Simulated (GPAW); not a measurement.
# HgSe (F-43m) in GPAW: settings compared, part 3 of 3

GPAW 26.7.0. Earlier steps stand in the parts before.

## (6) Equation of state, BP86+D4

The input, run.py:

```python
import spglib
from ase import Atoms
from ase.calculators.mixing import SumCalculator
from ase.eos import EquationOfState
from ase.io import Trajectory, read
from ase.units import GPa
from dftd4.ase import DFTD4
from gpaw import GPAW, PW, setup_paths

setup_paths.insert(0, '.')

atoms = read('HgSe.cif')
cell, positions, numbers = spglib.find_primitive(
    (atoms.cell[:], atoms.get_scaled_positions(), atoms.numbers), symprec=1e-4)
atoms = Atoms(numbers, cell=cell, scaled_positions=positions, pbc=True)

traj = Trajectory('eos.traj', 'w')
volumes, energies = [], []
for x in [0.94, 0.96, 0.98, 1.0, 1.02, 1.04, 1.06]:
    a = atoms.copy()
    a.set_cell(atoms.cell * x**(1 / 3), scale_atoms=True)
    calc = GPAW(mode=PW(600),
                xc='GGA_X_B88+GGA_C_P86',
                kpts={'size': (6, 6, 6), 'gamma': True},
                occupations={'name': 'fermi-dirac', 'width': 0.05},
                nbands=18,
                convergence={'density': 1e-05, 'energy': 1e-05},
                maxiter=150,
                txt=f'eos-{x:.2f}.txt')
    a.calc = SumCalculator([calc, DFTD4(method='bp')])
    energies.append(a.get_potential_energy())
    volumes.append(a.get_volume())
    p = -a.get_stress()[:3].mean() / GPa
    calc.write(f'eos-{x:.2f}.gpw')
    traj.write(a)
    print(f'{x:.2f} {volumes[-1]:10.4f} A^3 {energies[-1]:14.6f} eV {p:9.3f} GPa', flush=True)

v0, e0, B = EquationOfState(volumes, energies, eos='birchmurnaghan').fit()
print(f'V0 = {v0:.4f} A^3, E0 = {e0:.6f} eV, B0 = {B / GPa:.2f} GPa')
```

The input, HgSe.cif:

```cif
data_HgSe
_cell_length_a 6.07800000
_cell_length_b 6.07800000
_cell_length_c 6.07800000
_cell_angle_alpha 90.00000000
_cell_angle_beta 90.00000000
_cell_angle_gamma 90.00000000
_space_group_name_H-M_alt 'F-43m'
_space_group_name_Hall 'F -4 2 3'
_space_group_IT_number 216
loop_
_space_group_symop_operation_xyz
'x,y,z'
'y,-x,-z'
'-x,-y,z'
'-y,x,-z'
'x,-y,-z'
'y,x,z'
'-x,y,-z'
'-y,-x,z'
'z,x,y'
'-z,y,-x'
'z,-x,-y'
'-z,-y,x'
'-z,x,-y'
'z,y,x'
'-z,-x,y'
'z,-y,-x'
'y,z,x'
'-x,-z,y'
'-y,z,-x'
'x,-z,-y'
'-y,-z,x'
'x,z,y'
'y,-z,-x'
'-x,z,-y'
'x,y+1/2,z+1/2'
'y,-x+1/2,-z+1/2'
'-x,-y+1/2,z+1/2'
'-y,x+1/2,-z+1/2'
'x,-y+1/2,-z+1/2'
'y,x+1/2,z+1/2'
'-x,y+1/2,-z+1/2'
'-y,-x+1/2,z+1/2'
'z,x+1/2,y+1/2'
'-z,y+1/2,-x+1/2'
'z,-x+1/2,-y+1/2'
'-z,-y+1/2,x+1/2'
'-z,x+1/2,-y+1/2'
'z,y+1/2,x+1/2'
'-z,-x+1/2,y+1/2'
'z,-y+1/2,-x+1/2'
'y,z+1/2,x+1/2'
'-x,-z+1/2,y+1/2'
'-y,z+1/2,-x+1/2'
'x,-z+1/2,-y+1/2'
'-y,-z+1/2,x+1/2'
'x,z+1/2,y+1/2'
'y,-z+1/2,-x+1/2'
'-x,z+1/2,-y+1/2'
'x+1/2,y,z+1/2'
'y+1/2,-x,-z+1/2'
'-x+1/2,-y,z+1/2'
'-y+1/2,x,-z+1/2'
'x+1/2,-y,-z+1/2'
'y+1/2,x,z+1/2'
'-x+1/2,y,-z+1/2'
'-y+1/2,-x,z+1/2'
'z+1/2,x,y+1/2'
'-z+1/2,y,-x+1/2'
'z+1/2,-x,-y+1/2'
'-z+1/2,-y,x+1/2'
'-z+1/2,x,-y+1/2'
'z+1/2,y,x+1/2'
'-z+1/2,-x,y+1/2'
'z+1/2,-y,-x+1/2'
'y+1/2,z,x+1/2'
'-x+1/2,-z,y+1/2'
'-y+1/2,z,-x+1/2'
'x+1/2,-z,-y+1/2'
'-y+1/2,-z,x+1/2'
'x+1/2,z,y+1/2'
'y+1/2,-z,-x+1/2'
'-x+1/2,z,-y+1/2'
'x+1/2,y+1/2,z'
'y+1/2,-x+1/2,-z'
'-x+1/2,-y+1/2,z'
'-y+1/2,x+1/2,-z'
'x+1/2,-y+1/2,-z'
'y+1/2,x+1/2,z'
'-x+1/2,y+1/2,-z'
'-y+1/2,-x+1/2,z'
'z+1/2,x+1/2,y'
'-z+1/2,y+1/2,-x'
'z+1/2,-x+1/2,-y'
'-z+1/2,-y+1/2,x'
'-z+1/2,x+1/2,-y'
'z+1/2,y+1/2,x'
'-z+1/2,-x+1/2,y'
'z+1/2,-y+1/2,-x'
'y+1/2,z+1/2,x'
'-x+1/2,-z+1/2,y'
'-y+1/2,z+1/2,-x'
'x+1/2,-z+1/2,-y'
'-y+1/2,-z+1/2,x'
'x+1/2,z+1/2,y'
'y+1/2,-z+1/2,-x'
'-x+1/2,z+1/2,-y'
loop_
_atom_site_label
_atom_site_type_symbol
_atom_site_symmetry_multiplicity
_atom_site_Wyckoff_symbol
_atom_site_fract_x
_atom_site_fract_y
_atom_site_fract_z
_atom_site_occupancy
Hg1 Hg 4 a 0.0000000000 0.0000000000 0.0000000000 1
Se1 Se 4 c 0.2500000000 0.2500000000 0.2500000000 1
```

Potentials or basis: PAW data sets generated in the run's folder for this functional, pw.

Command:

```bash
> gpaw-setup -f GGA_X_B88+GGA_C_P86 Hg Se
> OMP_NUM_THREADS=1 python run.py
```

It converged, with:

| Quantity | Value |
| --- | --- |
| Equilibrium volume | 28.89 Å³/atom |
| Bulk modulus | 53 GPa |
| Pressure derivative of the bulk modulus | 5.0 |

Energy against volume, from the lowest point:
```
volume (Å³/atom)  energy (meV/atom)
          26.383              42.83
          26.944              24.58
          27.505              11.72
          28.067               3.70
          28.628               0.00
          29.189               0.09
          29.751               3.60
```

The run has no spin-orbit coupling, so splittings on Hg are missing.

## (7) Summary

| task | level | potentials or basis | k mesh | cutoff (eV) | smearing | fermi k mesh | data set | gap on the mesh (eV) | pressure (GPa) | V0 of scaled cells (Å³/atom) | B0 (GPa) |
| --- | --- | --- | --- | --- | --- | --- | --- | --- | --- | --- | --- |
| Fermi surface | PBEsol | PAW data sets generated in the run's folder for this functional, pw | 8 × 8 × 8 | 600 | fermi-dirac 0.05 eV | 12 × 12 × 12 | - | none | 1.9 | - | - |
| Fermi surface | WC | PAW data sets generated in the run's folder for this functional, pw | 5 × 5 × 5 | 510 | fermi-dirac 0.01 eV | 8 × 8 × 8 | - | none | 2.1 | - | - |
| equation of state | SOGGA | PAW data sets generated in the run's folder for this functional, pw | 6 × 6 × 6 | 600 | fermi-dirac 0.05 eV | - | - | - | - | 29.00 | 52 |
| equation of state | PBE | JTH PAW 2.0, PBE, pw | 6 × 6 × 6 | 600 | fermi-dirac 0.05 eV | - | Hg jth, Se jth | - | - | - | - |
| equation of state | BP86+D4 | PAW data sets generated in the run's folder for this functional, pw | 6 × 6 × 6 | 600 | fermi-dirac 0.05 eV | - | - | - | - | 28.89 | 53 |

Alike in all rows: no spin polarisation; cell as given.

Caveats: the cutoff is short for stress and forces, so pressures can be off by a GPa or more (some runs); the energies scatter about the fit (some runs); the fit is doubtful: noisy points or a state that changes with volume (some runs); the minimum lies near or beyond the end of the volumes run (some runs); the program truncates these outside data sets (some runs).

Absolute energies hang on the potentials; compare differences alone.

## (8) Against experiment

Step 4. Against the measured bulk modulus of HgSe, 51.6 GPa (quoted in “The pseudo-binary mercury chalcogenide alloy HgSe0.7S0.3 at high pressure: a mechanism of the zinc blende/cinnabar reconstructive phase transition”, 2002, arxiv:cond-mat/0209548), the calculated 52 GPa is off by +0.3 %. The fit is for a static lattice scaled at fixed shape and fixed fractional positions.

Step 6. A measured bulk modulus of HgSe is 51.6 GPa (quoted in “The pseudo-binary mercury chalcogenide alloy HgSe0.7S0.3 at high pressure: a mechanism of the zinc blende/cinnabar reconstructive phase transition”, 2002, arxiv:cond-mat/0209548); the calculated 53 GPa misses it by +2.9 %. The fit is for a static lattice scaled at fixed shape and fixed fractional positions.
